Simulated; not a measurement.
A run of the program is set up as follows.

input.yaml

```yaml
crystal:
  lattice:
    - [0.0, 3.189, 3.189]
    - [3.189, 0.0, 3.189]
    - [3.189, 3.189, 0.0]
  atoms:
    - { symbol: Ge, position: [0.0, 0.0, 0.0] }
    - { symbol: Mg, position: [0.75, 0.75, 0.75] }
    - { symbol: Mg, position: [0.25, 0.25, 0.25] }
hamiltonian:
  xc: pbe
  pseudopotentials: { kind: paw }
kpoints:
  mp_grid: { grid: [7, 7, 7] }
scf:
  occupations: { method: gaussian, width: 0.02 }
output:
  forces: true
  stress: true
  eigenvalues: true
  write_density: true
  write_potential: true
  elf: true
  volumetric_format: npy
```

Potentials or basis: built-in PAW.

Command:

```console
$ dft run input.yaml --threads 2 --pin off --max-ram 5632MiB --backend cpu --events-out ev --progress --plain --runs-dir out
```

Predict the pressure.

1.0 GPa.

What does it give for the band gap on the k mesh?

0.28 eV, indirect (least direct gap 1.06 eV).

Caveat: odd divisions of the mesh miss points on the zone boundary, where band edges often lie, so the gap on the mesh can be too wide. A k mesh can miss the band edges.

A run of the PBE single point behind this (3 atoms in its input) needed 1.2 s of wall time on 2 threads of Intel Xeon Platinum 8175M (Skylake/Cascade Lake), with a peak memory of 0.4 GiB. The host was shared, so the time is rough. The program was a development build.
